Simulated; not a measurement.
## Stationary points along a deformation path in SrGa$_{2}$H$_{2}$

Method: DFT LDA, scalar-relativistic, plane waves, PAW. Cutoff 420 eV, Γ-centred 15×15×12 k-points, Gaussian smearing of 0.15 eV. No spin polarisation. Energies are free energies at this smearing, counted from the undisturbed cell; pressure is positive in compression.

The undisturbed cell (as given, not relaxed at this level; it stands at -3.9 GPa, and it needn't be the usual structure):

```
Sr Ga H
1.0
     4.39320    0.00000    0.00000
    -2.19660    3.80462    0.00000
     0.00000    0.00000    4.69900
Sr Ga H
1 2 2
Direct
  0.00000 0.00000 0.00000
  0.33333 0.66667 0.46560
  0.66667 0.33333 0.53440
  0.33333 0.66667 0.10670
  0.66667 0.33333 0.89330
```

At fixed volume and fractional coordinates, lengths along (0.000, 0.000, 1.000) are scaled against those across it; ρ is that ratio over its starting value. V = 15.708 Å³/atom. Δσ is the stress along the axis less the mean stress across it (compression positive).

```
    ρ  ΔE (meV/atom)  Δσ (GPa) space group
0.850          120.5     22.30        P-3m1
0.920           33.4     11.47        P-3m1
0.960            9.2      5.98        P-3m1
1.000            0.0      0.97        P-3m1
1.100           27.0     -9.15        P-3m1
1.200           98.0    -15.47        P-3m1
```

Q: How does the stress give the slope of the energy, and where is the energy stationary?

A: Along the path d ln(length) is 2/3 d ln ρ on the axis and −1/3 d ln ρ across it, so dE/d ln ρ = −(2/3) V Δσ: the energy falls with ρ where Δσ is positive. Δσ vanishes or changes sign between ρ = 1.000 and 1.100, a minimum (near 1.01 by linear interpolation). Pairs of stationary points between two samples would go unseen, and could change a minimum read from distant neighbours into a maximum.

Q: Integrate that slope from ρ = 1 to 0.850 by the trapezoid rule.

A: With V/N in Å³ and 1 eV/Å³ = 160.2 GPa the slopes at ρ = 1.000, 0.960, 0.920, 0.850 are -64, -391, -750, -1458 meV/atom per unit of ln ρ. The steps add 9.3 + 24.3 + 87.3 = 120.9 meV/atom, against 120.5 from the energies; the trapezoid rule misses the curvature of the slope within each step.

Forces appear on the atoms along this scan, and letting them relax would lower the energy and soften the response. In a metal these slopes depend on the k mesh and the smearing.

Run times: 6 of the runs behind this (LDA single point; inputs of 5 atoms) took 15 to 19 s of wall time each (median 16 s), on one thread (processor not recorded). Launch command: `dft run input.yaml --threads 1 --pin off --max-ram 1228MiB --backend cpu --events-out ev --progress --plain --runs-dir out`. The program was a development build.
